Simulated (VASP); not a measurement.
## GaCuSe2 under changes of volume

One of the cells (18.384 Å³/atom); the others are scaled copies at fixed shape and fractional positions:

```
CELL_PARAMETERS angstrom
-2.63303 2.63303 5.30354
2.63303 -2.63303 5.30354
2.63303 2.63303 -5.30354
ATOMIC_POSITIONS crystal
Se 0.49974 0.99974 0.50000
Se 0.00026 0.50026 0.50000
Se 0.25026 0.25026 0.00000
Se 0.74974 0.74974 0.00000
Ga 0.75000 0.25000 0.50000
Ga 0.00000 0.00000 0.00000
Cu 0.50000 0.50000 0.00000
Cu 0.25000 0.75000 0.50000
```

Measurements of this composition are mostly on another form, of space group No. 122.

| Quantity | Value |
| --- | --- |
| Program | VASP 6.6.1 |
| Functional | PBE |
| Potentials or basis | VASP PAW PBE potentials, release 64 (Se, Ga_d, Cu) |
| Cutoff | 520 eV |
| k mesh | 7 × 7 × 7 |
| Occupations | fermi-dirac, width 0.05 eV |
| Spin | no spin polarisation |

```tsv
volume (Å³/atom)	energy over the lowest point (meV/atom)	pressure (GPa)	largest force (eV/Å)
17.634	?	?	?
18.009	6.90	3.5	0.066
18.384	0.80	1.7	0.053
19.135	0.00	-1.3	0.031
19.510	4.49	-2.5	0.021
```

Question: What does the run at 17.634 Å³/atom give?

Answer: Energy over the lowest point 17.47 meV/atom; pressure 5.5 GPa; largest force 0.081 eV/Å.

Worked out: A Birch-Murnaghan fit of order 2 (a polynomial in V^(-2/3)) to the other rows has its minimum at 18.80 Å³/atom with B0 = V·E''(V) = 74 GPa at fixed shape and positions, which overstates the stiffness. It gives 17.26 meV/atom at 17.634 Å³/atom, against the run's 17.47, and -dE/dV = 5.4 GPa, against 5.5.

Energies are extrapolated to zero smearing.

Caveats: the run has no spin polarisation.

Run times: 5 timed runs behind this (PBE equation of state; inputs of 8 atoms) took 7.4 to 12 min of wall time each (median 8.8 min), on one MPI rank of Intel Xeon Platinum 8488C (Sapphire Rapids). Launch command: `mpirun -np 1 vasp_std > vasp.out`. The hosts were shared with other jobs, which can slow a run.
